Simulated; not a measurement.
# MnIr (R-3m)

Theory: DFT r2SCAN, scalar-relativistic, plane waves, PAW.

Settings: cutoff 500 eV, Γ-centred mesh 18×18×18 on the computed 2-atom cell, Gaussian smearing of 0.10 eV; collinear spin from starting moments 3.8 0 μB.

The structure is relaxed at this level of theory with its symmetry kept. Whether it is the stable form of this composition wasn't checked.

```yaml
crystal:
  lattice:
    - [1.38599, 0.80020, 4.19845]
    - [-1.38599, 0.80020, 4.19845]
    - [0.00000, -1.60040, 4.19845]
  atoms:
    - { symbol: Mn, position: [0.50000, 0.50000, 0.50000] }
    - { symbol: Ir, position: [0.00000, 0.00000, 0.00000] }
```

```
Space group                                                       : R-3m (No. 166)
Volume per atom                                                   : 13.97 Å³
Formation energy from the elements' standard states (uncorrected) : -0.253 eV/atom
Generalised Kohn–Sham band gap                                    : none (metal)
Density of states at the Fermi level                              : 1.64 states/eV per cell
Löwdin character within 0.5 eV of the Fermi level                 : Ir 5d 49 %, Mn 3d 38 %, unprojected 6 %
Bader charges (e)                                                 : Mn (1 in the cell) 0.76, Ir (1 in the cell) -0.76
Total moment                                                      : 3.53 μB per cell
Site moments (μB; atoms counted from 1 over the whole cell)       : Mn (atom 1) 3.45
```

The state reached may not be the lowest one. Spin-orbit coupling is left out, which matters for the bands of heavy elements. Only parallel moments were tried here.

Only this magnetic start was tried.

Cost: 1 run of about 7.9 core-minutes, on Intel Xeon Processor @ 2.50GHz (Skylake/Cascade Lake) (shared hosts).